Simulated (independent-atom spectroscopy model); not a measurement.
# Electron backscattering and penetration of Mn₅Si₃

Material: Mn₅Si₃, density 6.052 g/cm³ (from a cell in the Crystallography Open Database). Monte Carlo simulation with 6000 electron tracks, free-atom Dirac elastic cross sections and the Joy-Luo stopping power; no straggling, secondaries or channelling.

Input settings:

```yaml
task: "sem"
elements: ["Mn", "Si"]
counts: [5, 3]
density: 6.052   # g/cm^3
beam_energy: [3, 7, 10]   # keV
tilt: 0   # deg
```

Beam tilt 0° from the normal.

```tsv
beam (keV)	backscatter coefficient	mean exit energy / beam energy	depth holding 99 % of tracks (nm)	median deposition depth (nm)	radius holding 90 % of exits (nm)
3	0.26	0.67	69	22	36
7	0.25	0.66	260	85	150
10	0.25	0.66	460	150	270
```

Run: 0.74 s of CPU time on 1 thread of Intel(R) Xeon(R) Processor @ 2.60GHz (shared host), peak memory 0.87 GiB.
